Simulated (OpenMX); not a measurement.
# Si (P6_3/mmc) in OpenMX: a series of runs

The runs below take Si through single point, with PBE, PBE+D3, PBE+D3(BJ), PBE+D4.

Program: OpenMX 3.8.5. These are calculated values, not measurements. Logs are shortened: lines on timing, memory, paths and dates and some standing lists are left out, and cuts for length are marked.

**1. The structure**

The structure is hexagonal, space group P6_3/mmc (No. 194). The conventional cell has a = 3.831 Å, b = 3.831 Å, c = 6.333 Å, α = 90.00°, β = 90.00°, γ = 120.00°. Around Si (site symmetry 3m) lie 4 Si at 2.35 to 2.37 Å.

This isn't the form of Si at room conditions, which is diamond.

**2. Single point, PBE**

run.py reads:

```python
from ase.io import read
from ase.calculators.openmx import OpenMX

atoms = read('Si.cif')

def calculator():
    omx = OpenMX(
        label='Si',
        command='openmx',
        nohup=True,
        xc='GGA-PBE',
        kpts=(7, 7, 3),
        system_currentdirectory='./',
        data_path='./DFT_DATA13',
        level_of_fileout=0,
        definition_of_atomic_species=[['Si', 'Si7.0-s2p2d1', 'Si_PBE13']],
        atoms_speciesandcoordinates_unit='Ang',
        atoms_speciesandcoordinates=[['1', 'Si', '0', '0', '0', 2.0, 2.0], ['2', 'Si', '0', '0', '0', 2.0, 2.0], ['3', 'Si', '0', '0', '0', 2.0, 2.0], ['4', 'Si', '0', '0', '0', 2.0, 2.0]],
        scf_spinpolarization='off',
        scf_electronictemperature=580.226,
        scf_energycutoff=300.0,
        scf_maxiter=100,
        scf_eigenvaluesolver='band',
        scf_mixing_type='rmm-diisk',
        scf_init_mixing_weight=0.05,
        scf_min_mixing_weight=0.001,
        scf_max_mixing_weight=0.3,
        scf_mixing_history=25,
        scf_mixing_startpulay=8,
        scf_criterion=1e-08,
    )
    return omx

atoms.calc = calculator()
print('stress_eV_A3', atoms.get_stress().round(8).tolist())
print('forces_eV_A', atoms.get_forces().round(6).tolist())
print('energy_eV', round(atoms.get_potential_energy(), 6))
```

Si.cif reads:

```cif
data_Si
_cell_length_a 3.83131746
_cell_length_b 3.83131746
_cell_length_c 6.33262200
_cell_angle_alpha 90.00000000
_cell_angle_beta 90.00000000
_cell_angle_gamma 120.00000000
_space_group_name_H-M_alt 'P1'
_space_group_name_Hall 'P 1'
_space_group_IT_number 1
loop_
_space_group_symop_operation_xyz
'x,y,z'
loop_
_atom_site_label
_atom_site_type_symbol
_atom_site_symmetry_multiplicity
_atom_site_Wyckoff_symbol
_atom_site_fract_x
_atom_site_fract_y
_atom_site_fract_z
_atom_site_occupancy
Si1 Si 1 a 0.6666666667 0.3333333333 0.9369905000 1
Si2 Si 1 a 0.3333333333 0.6666666667 0.4369905000 1
Si3 Si 1 a 0.6666666667 0.3333333333 0.5630095000 1
Si4 Si 1 a 0.3333333333 0.6666666667 0.0630095000 1
```

Potentials or basis: OpenMX 2013 PBE set, Si7.0-s2p2d1, grid cutoff 300 Ry.

Command:

```console
$ python run.py > run.log
```

Standard output:

```text
Required cutoff energy (Ryd) for 3D-grids = 300.0000
      Used cutoff energy (Ryd) for 3D-grids = 307.5251, 307.5251, 282.2896
  Num. of grids of a-, b-, and c-axes = 35, 35, 64

  Num.Grid1.    35
  Num.Grid2.    35
  Num.Grid3.    64

  Cell_Volume =    543.259065132650 (Bohr^3)
  GridVol     =      0.006929324810 (Bohr^3)
  Cell vectors (bohr) of the grid cell (gtv)
    gtv_a =  0.206861147847,  0.000000000000,  0.000000000000
    gtv_b = -0.103430573924,  0.179147009092,  0.000000000000
    gtv_c =  0.000000000000,  0.000000000000,  0.186983130769
    |gtv_a| =  0.206861147847
    |gtv_b| =  0.206861147847
    |gtv_c| =  0.186983130769

***********************************************************

***********************************************************
                  SCF history at MD= 1
***********************************************************

   SCF=   1  NormRD=  1.000000000000  Uele= -4.586945120859
   SCF=   2  NormRD=  1.209311824150  Uele= -4.604257963795
   SCF=   3  NormRD=  1.186595457257  Uele= -4.609403141563
   SCF=   4  NormRD=  0.857401873620  Uele= -4.681285125091
   SCF=   5  NormRD=  0.619735386997  Uele= -4.728517107305
   SCF=   6  NormRD=  0.448120770674  Uele= -4.760055347613
   SCF=   7  NormRD=  0.324154386483  Uele= -4.781340662303
   SCF=   8  NormRD=  0.234566349692  Uele= -4.795812900330
   SCF=   9  NormRD=  0.007293417020  Uele= -4.829183406177
   SCF=  10  NormRD=  0.000450718140  Uele= -4.827505167084
   SCF=  11  NormRD=  0.000041324851  Uele= -4.827472323945
   SCF=  12  NormRD=  0.000008494270  Uele= -4.827485488760
   SCF=  13  NormRD=  0.000001709311  Uele= -4.827488708241
   SCF=  14  NormRD=  0.000000195889  Uele= -4.827489462408
   SCF=  15  NormRD=  0.000000040255  Uele= -4.827489484023
   SCF=  16  NormRD=  0.000000008652  Uele= -4.827489498059
   SCF=  17  NormRD=  0.000000000318  Uele= -4.827489502262

***********************************************************
        Total energy (Hartree) at MD = 1
***********************************************************

  Uele.         -4.827489502262

  Ukin.          6.064290628117
  UH0.        -295.391638436063
  UH1.           0.063194890774
  Una.          -6.747963646262
  Unl.           2.477544302069
  Uxc0.         -2.837084402319
  Uxc1.         -2.837084402319
  Ucore.       282.777268219211
  Uhub.          0.000000000000
  Ucs.           0.000000000000
  Uzs.           0.000000000000
  Uzo.           0.000000000000
  Uef.           0.000000000000
  UvdW           0.000000000000
  Utot.        -16.431472846792

  Note:
[... 19 lines left out ...]
  (see also PRB 72, 045121(2005) for the energy contributions)

  Chemical potential (Hartree)      -0.096419844870

***********************************************************
           Eigenvalues (Hartree) of SCF KS-eq.
***********************************************************

   Chemical Potential (Hatree) =  -0.09641984486962
   Number of States            =  15.99999999999998
   Eigenvalues
              Up-spin           Down-spin

   kloop=0
   k1=  -0.42857 k2=  -0.42857 k3=  -0.33333

    1   -0.45672356430723  -0.45672356430723
    2   -0.42901464904593  -0.42901464904593
    3   -0.38460276202940  -0.38460276202940
    4   -0.35568449291397  -0.35568449291397
    5   -0.25181516689062  -0.25181516689062
    6   -0.21761466985124  -0.21761466985124
    7   -0.21568064278121  -0.21568064278121
    8   -0.18326909677234  -0.18326909677234
    9   -0.05179897531223  -0.05179897531223
   10   -0.01959446399250  -0.01959446399250
   11   -0.00082791479371  -0.00082791479371
   12    0.01635273304488   0.01635273304488
   13    0.02827483944113   0.02827483944113
   14    0.13792928220673   0.13792928220673
   [... 38 higher levels ...]

   kloop=1
   k1=  -0.42857 k2=  -0.42857 k3=   0.00000

    1   -0.46810191754977  -0.46810191754977
    2   -0.41845473700899  -0.41845473700899
    3   -0.38028475682333  -0.38028475682333
    4   -0.32721132247813  -0.32721132247813
    5   -0.27809792201199  -0.27809792201199
    6   -0.24656289749044  -0.24656289749044
    7   -0.21870850934789  -0.21870850934789
    8   -0.19280001314698  -0.19280001314698
    9   -0.03953614432996  -0.03953614432996
   10   -0.03027819856848  -0.03027819856848
   11    0.04022008224918   0.04022008224918
   12    0.06007083417265   0.06007083417265
   13    0.07062100325216   0.07062100325216
   14    0.12572300388384   0.12572300388384
   [... 38 higher levels ...]

   [... 71 further k-points ...]

   kloop=73
   k1=   0.00000 k2=  -0.00000 k3=   0.00000

    1   -0.55445424139711  -0.55445424139711
    2   -0.47107825629241  -0.47107825629241
    3   -0.37223712040378  -0.37223712040378
    4   -0.16259620933512  -0.16259620933512
    5   -0.16258330094971  -0.16258330094971
    6   -0.11988323815567  -0.11988323815567
    7   -0.10678503092860  -0.10678503092860
    8   -0.10677056789303  -0.10677056789303
    9   -0.06194015884801  -0.06194015884801
   10   -0.03100403377027  -0.03100403377027
   11   -0.03100221277259  -0.03100221277259
   12   -0.01719797696519  -0.01719797696519
   13    0.03597348384358   0.03597348384358
   14    0.05253309872542   0.05253309872542
   [... 38 higher levels ...]

***********************************************************
                   Mulliken populations
***********************************************************

  Total spin moment (muB)   0.000000000

                    Up spin      Down spin     Sum           Diff
      1   Si      2.000000001  2.000000001   4.000000001   0.000000000
      2   Si      1.999999999  1.999999999   3.999999999   0.000000000
      3   Si      1.999999999  1.999999999   3.999999999   0.000000000
      4   Si      2.000000001  2.000000001   4.000000001   0.000000000

 Sum of MulP: up   =     8.00000 down          =     8.00000
              total=    16.00000 ideal(neutral)=    16.00000

  Decomposed Mulliken populations

    1   Si          Up spin      Down spin     Sum           Diff
            multiple
  s           0    0.632835039  0.632835039   1.265670077   0.000000000
   sum over m      0.632835039  0.632835039   1.265670077   0.000000000
  s           1    0.001120873  0.001120873   0.002241746   0.000000000
   sum over m      0.001120873  0.001120873   0.002241746   0.000000000
   sum over m+mul  0.633955912  0.633955912   1.267911823   0.000000000
  px          0    0.419131921  0.419131921   0.838263841   0.000000000
  py          0    0.419149053  0.419149053   0.838298105   0.000000000
  pz          0    0.418472464  0.418472464   0.836944928   0.000000000
   sum over m      1.256753437  1.256753437   2.513506875   0.000000000
  px          1    0.002745380  0.002745380   0.005490759   0.000000000
  py          1    0.002746294  0.002746294   0.005492588   0.000000000
  pz          1    0.001486746  0.001486746   0.002973493   0.000000000
   sum over m      0.006978420  0.006978420   0.013956840   0.000000000
   sum over m+mul  1.263731858  1.263731858   2.527463715   0.000000000
  d3z^2-r^2   0    0.026053082  0.026053082   0.052106164   0.000000000
  dx^2-y^2    0    0.020989284  0.020989284   0.041978568   0.000000000
  dxy         0    0.020988855  0.020988855   0.041977711   0.000000000
  dxz         0    0.017139969  0.017139969   0.034279939   0.000000000
  dyz         0    0.017141041  0.017141041   0.034282081   0.000000000
   sum over m      0.102312231  0.102312231   0.204624463   0.000000000
   sum over m+mul  0.102312231  0.102312231   0.204624463   0.000000000

    2   Si          Up spin      Down spin     Sum           Diff
            multiple
  s           0    0.632835038  0.632835038   1.265670076   0.000000000
   sum over m      0.632835038  0.632835038   1.265670076   0.000000000
  s           1    0.001120873  0.001120873   0.002241746   0.000000000
   sum over m      0.001120873  0.001120873   0.002241746   0.000000000
   sum over m+mul  0.633955911  0.633955911   1.267911822   0.000000000
  px          0    0.419131921  0.419131921   0.838263841   0.000000000
  py          0    0.419149053  0.419149053   0.838298106   0.000000000
  pz          0    0.418472463  0.418472463   0.836944925   0.000000000
   sum over m      1.256753436  1.256753436   2.513506873   0.000000000
  px          1    0.002745380  0.002745380   0.005490760   0.000000000
  py          1    0.002746294  0.002746294   0.005492588   0.000000000
  pz          1    0.001486747  0.001486747   0.002973494   0.000000000
   sum over m      0.006978420  0.006978420   0.013956841   0.000000000
   sum over m+mul  1.263731857  1.263731857   2.527463714   0.000000000
  d3z^2-r^2   0    0.026053082  0.026053082   0.052106163   0.000000000
  dx^2-y^2    0    0.020989284  0.020989284   0.041978569   0.000000000
  dxy         0    0.020988855  0.020988855   0.041977711   0.000000000
  dxz         0    0.017139969  0.017139969   0.034279938   0.000000000
  dyz         0    0.017141041  0.017141041   0.034282082   0.000000000
   sum over m      0.102312232  0.102312232   0.204624463   0.000000000
   sum over m+mul  0.102312232  0.102312232   0.204624463   0.000000000

    3   Si          Up spin      Down spin     Sum           Diff
            multiple
  s           0    0.632835038  0.632835038   1.265670076   0.000000000
   sum over m      0.632835038  0.632835038   1.265670076   0.000000000
  s           1    0.001120873  0.001120873   0.002241746   0.000000000
   sum over m      0.001120873  0.001120873   0.002241746   0.000000000
   sum over m+mul  0.633955911  0.633955911   1.267911822   0.000000000
  px          0    0.419131921  0.419131921   0.838263841   0.000000000
  py          0    0.419149053  0.419149053   0.838298106   0.000000000
  pz          0    0.418472463  0.418472463   0.836944925   0.000000000
   sum over m      1.256753436  1.256753436   2.513506873   0.000000000
  px          1    0.002745380  0.002745380   0.005490760   0.000000000
  py          1    0.002746294  0.002746294   0.005492588   0.000000000
  pz          1    0.001486747  0.001486747   0.002973494   0.000000000
   sum over m      0.006978420  0.006978420   0.013956841   0.000000000
   sum over m+mul  1.263731857  1.263731857   2.527463714   0.000000000
  d3z^2-r^2   0    0.026053082  0.026053082   0.052106163   0.000000000
  dx^2-y^2    0    0.020989284  0.020989284   0.041978569   0.000000000
  dxy         0    0.020988855  0.020988855   0.041977711   0.000000000
  dxz         0    0.017139969  0.017139969   0.034279938   0.000000000
  dyz         0    0.017141041  0.017141041   0.034282082   0.000000000
   sum over m      0.102312232  0.102312232   0.204624463   0.000000000
   sum over m+mul  0.102312232  0.102312232   0.204624463   0.000000000

    4   Si          Up spin      Down spin     Sum           Diff
            multiple
  s           0    0.632835039  0.632835039   1.265670077   0.000000000
   sum over m      0.632835039  0.632835039   1.265670077   0.000000000
  s           1    0.001120873  0.001120873   0.002241746   0.000000000
   sum over m      0.001120873  0.001120873   0.002241746   0.000000000
   sum over m+mul  0.633955912  0.633955912   1.267911823   0.000000000
  px          0    0.419131921  0.419131921   0.838263841   0.000000000
  py          0    0.419149053  0.419149053   0.838298105   0.000000000
  pz          0    0.418472464  0.418472464   0.836944928   0.000000000
   sum over m      1.256753437  1.256753437   2.513506875   0.000000000
  px          1    0.002745380  0.002745380   0.005490759   0.000000000
  py          1    0.002746294  0.002746294   0.005492588   0.000000000
  pz          1    0.001486746  0.001486746   0.002973493   0.000000000
   sum over m      0.006978420  0.006978420   0.013956840   0.000000000
   sum over m+mul  1.263731858  1.263731858   2.527463715   0.000000000
  d3z^2-r^2   0    0.026053082  0.026053082   0.052106164   0.000000000
  dx^2-y^2    0    0.020989284  0.020989284   0.041978568   0.000000000
  dxy         0    0.020988855  0.020988855   0.041977711   0.000000000
  dxz         0    0.017139969  0.017139969   0.034279939   0.000000000
  dyz         0    0.017141041  0.017141041   0.034282081   0.000000000
   sum over m      0.102312231  0.102312231   0.204624463   0.000000000
   sum over m+mul  0.102312231  0.102312231   0.204624463   0.000000000

***********************************************************
       xyz-coordinates (Ang) and forces (Hartree/Bohr)
***********************************************************

<coordinates.forces
  4
    1    Si     1.91566   1.10601   5.93361   0.000013764135  0.000008722815 -0.000131607322
    2    Si    -0.00000   2.21201   2.76730  -0.000013757787 -0.000008724131 -0.000131607374
    3    Si     1.91566   1.10601   3.56533   0.000013757787  0.000008724131  0.000131607383
    4    Si    -0.00000   2.21201   0.39902  -0.000013764135 -0.000008722816  0.000131607313
coordinates.forces>

***********************************************************
       Fractional coordinates of the final structure
***********************************************************

     1     Si     0.66666666670000   0.33333333330000   0.93699050000000
     2     Si     0.33333333330000   0.66666666670000   0.43699050000000
     3     Si     0.66666666670000   0.33333333330000   0.56300950000000
     4     Si     0.33333333330000   0.66666666670000   0.06300950000000
```

Wall time 2.5 min (1 thread of Intel Xeon Platinum 8259CL at 2.50GHz (Skylake/Cascade Lake), shared host); peak memory 0.52 GiB.

What came out:

| Property | Result |
| --- | --- |
| Free energy | -447.1232 eV |
| Pressure | 1.9 GPa |
| Largest force | 0.007 eV/Å |
| Band gap on the k mesh | 0.62 eV, indirect (least direct gap 1.22 eV) |

Forces on the atoms (eV/Å):
```
Si   0.001  0.000 -0.007
Si  -0.001  0.000 -0.007
Si   0.001  0.000  0.007
Si  -0.001  0.000  0.007
```

Caveat: an odd mesh through Γ misses points on the zone boundary, where band edges often lie; the basis of atomic orbitals isn't converged, which shifts pressures, moduli and gaps.

**3. Single point, PBE+D3**

run.py, as its differences from that of step 2:

```diff
@@ -2,2 +2,4 @@
 from ase.calculators.openmx import OpenMX
+from ase.calculators.mixing import SumCalculator
+from dftd3.ase import DFTD3
 
@@ -31,3 +33,3 @@
     )
-    return omx
+    return SumCalculator([omx, DFTD3(method='pbe', damping='d3zero')])
 
@@ -37 +39,2 @@
 print('energy_eV', round(atoms.get_potential_energy(), 6))
+print('dispersion_eV', round(atoms.calc.mixer.calcs[1].get_potential_energy(atoms), 6))
```

Si.cif is that of step 2.

Potentials or basis: OpenMX 2013 PBE set, Si7.0-s2p2d1, grid cutoff 300 Ry.

Command:

```console
$ python run.py > run.log
```

Wall time 2.5 min (1 thread of Intel Xeon Platinum 8259CL at 2.50GHz (Skylake/Cascade Lake), shared host); peak memory 0.52 GiB.

The run converged. Its results:

```
Free energy                : -447.7064 eV
Pressure                   : 1.1 GPa
Largest force              : 0.014 eV/Å
Band gap on the k mesh     : 0.62 eV, indirect (least direct gap 1.22 eV)
Dispersion energy per atom : -0.146 eV
```

Forces in eV/Å, atoms in the order of the input:
```
Si   0.001  0.000 -0.014
Si  -0.001  0.000 -0.014
Si   0.001  0.000  0.014
Si  -0.001  0.000  0.014
```

Levels at points of the mesh, in eV from the valence-band top:
```tsv
k point	band 5	band 6	band 7	band 8	band 9	band 10	band 11	band 12
(0.00, 0.00, 0.00)	-1.52	-0.36	0.00	0.00	1.22	2.06	2.06	2.44
```

Caveat: an odd mesh through Γ misses points on the zone boundary, where band edges often lie; the basis of atomic orbitals isn't converged, which shifts pressures, moduli and gaps.

**4. Single point, PBE+D3(BJ)**

run.py, as its differences from that of step 3:

```diff
@@ -33,3 +33,3 @@
     )
-    return SumCalculator([omx, DFTD3(method='pbe', damping='d3zero')])
+    return SumCalculator([omx, DFTD3(method='pbe', damping='d3bj')])
```

Si.cif is that of step 3.

Command:

```console
$ python run.py > run.log
```

Wall time 2.5 min (1 thread of Intel Xeon Platinum 8259CL at 2.50GHz (Skylake/Cascade Lake), shared host); peak memory 0.52 GiB.

The run converged. Its results:

* Free energy: -448.3700 eV
* Pressure: -0.5 GPa
* Largest force: 0.010 eV/Å
* Band gap on the k mesh: 0.62 eV, indirect (least direct gap 1.22 eV)
* Dispersion energy per atom: -0.312 eV

Forces on the atoms (eV/Å):
```
Si   0.001  0.000 -0.010
Si  -0.001  0.000 -0.010
Si   0.001  0.000  0.010
Si  -0.001  0.000  0.010
```

Levels at points of the mesh, in eV from the valence-band top:
```tsv
k point	band 5	band 6	band 7	band 8	band 9	band 10	band 11	band 12
(0.00, 0.00, 0.00)	-1.52	-0.36	0.00	0.00	1.22	2.06	2.06	2.44
```

Caveat: an odd mesh through Γ misses points on the zone boundary, where band edges often lie; the basis of atomic orbitals isn't converged, which shifts pressures, moduli and gaps.

**5. Single point, PBE+D4**

run.py, as its differences from that of step 4:

```diff
@@ -3,3 +3,3 @@
 from ase.calculators.mixing import SumCalculator
-from dftd3.ase import DFTD3
+from dftd4.ase import DFTD4
 
@@ -33,3 +33,3 @@
     )
-    return SumCalculator([omx, DFTD3(method='pbe', damping='d3bj')])
+    return SumCalculator([omx, DFTD4(method='pbe')])
```

Si.cif is that of step 4.

Command:

```console
$ python run.py > run.log
```

Run time: 2.5 min. Hardware: 1 thread of Intel Xeon Platinum 8259CL at 2.50GHz (Skylake/Cascade Lake), shared host; peak memory 0.52 GiB.

Results (log left out):

| Item | Value |
| --- | --- |
| Free energy | -448.4409 eV |
| Pressure | -0.7 GPa |
| Largest force | 0.010 eV/Å |
| Band gap on the k mesh | 0.62 eV, indirect (least direct gap 1.22 eV) |
| Dispersion energy per atom | -0.329 eV |

Forces in eV/Å, atoms in the order of the input:
```
Si   0.001  0.000 -0.010
Si  -0.001  0.000 -0.010
Si   0.001  0.000  0.010
Si  -0.001  0.000  0.010
```

Levels at points of the mesh, in eV from the valence-band top:
| k point | band 5 | band 6 | band 7 | band 8 | band 9 | band 10 | band 11 | band 12 |
| --- | --- | --- | --- | --- | --- | --- | --- | --- |
| (0.00, 0.00, 0.00) | -1.52 | -0.36 | 0.00 | 0.00 | 1.22 | 2.06 | 2.06 | 2.44 |

Caveat: an odd mesh through Γ misses points on the zone boundary, where band edges often lie; the basis of atomic orbitals isn't converged, which shifts pressures, moduli and gaps. A hybrid or GW would open this gap; PBE tends to underestimate it.

**6. The runs side by side**

| level | gap on the mesh (eV) | pressure (GPa) | largest force (eV/Å) |
| --- | --- | --- | --- |
| PBE | 0.62 | 1.9 | 0.01 |
| PBE+D3 | 0.62 | 1.1 | 0.01 |
| PBE+D3(BJ) | 0.62 | -0.5 | 0.01 |
| PBE+D4 | 0.62 | -0.7 | 0.01 |

Alike in all rows: task single point; potentials or basis OpenMX 2013 PBE set, Si7.0-s2p2d1, grid cutoff 300 Ry; no spin polarisation; cell as given; k mesh 7 × 7 × 3; smearing fermi-dirac 0.05 eV.

Caveats: an odd mesh through Γ misses points on the zone boundary, where band edges often lie; the basis of atomic orbitals isn't converged, which shifts pressures, moduli and gaps.

Absolute energies hang on the potentials; compare differences alone.
